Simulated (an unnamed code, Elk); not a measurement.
## Volume dependence in MoSe$_{2}$ by APW+lo

```
Mo Se
1.0
     1.64600    0.95032    6.46400
    -1.64600    0.95032    6.46400
     0.00000   -1.90064    6.46400
Mo Se
1 2
Direct
  0.66670 0.66670 0.66670
  0.25037 0.25037 0.25037
  0.41670 0.41670 0.41670
```

Atoms are numbered in the order listed.

The geometry is COD entry 1528933, unchecked; take it as a test cell.

These are results of Elk 11.2.3 with local patches, DFT, PBE, all-electron APW+lo, Dirac cores, scalar-relativistic bands, not measurements.

The runs use a Γ-centred 12×12×12 k mesh, Fermi–Dirac smearing of 0.0544 eV, R·Kmax = 8 on the mean sphere radius, lmax = 10, no spin polarisation; the unnamed code's LAPW agrees with Elk's plain run of this crystal within 0.15 eV in the gap (where the two part, Elk's levels and gaps are left out).

Sphere radii are held at Mo 2.25, Se 2.08 bohr in all runs.

```tsv
run	gap on the k mesh (eV)	sphere charge Mo1 (e)	sphere charge Se2 (e)	sphere charge Se3 (e)
V/V(cell) = 0.94	0.86	39.560	31.613	31.609
V/V(cell) = 0.96	0.86	39.524	31.597	31.593
V/V(cell) = 0.98	0.87	39.490	31.581	31.578
V/V(cell) = 0.99	0.87	39.474	31.574	31.571
V/V(cell) = 1	0.87	39.459	31.567	31.564
V/V(cell) = 1.01	0.86	39.444	31.560	31.557
V/V(cell) = 1.02	0.86	39.429	31.553	31.550
```

Wall-clock times with 3 atoms in the input: unnamed code, 3 min. They ran on one thread of various Arm Neoverse and Intel Xeon processors. The hosts were shared with other jobs. The unnamed code was a development build.
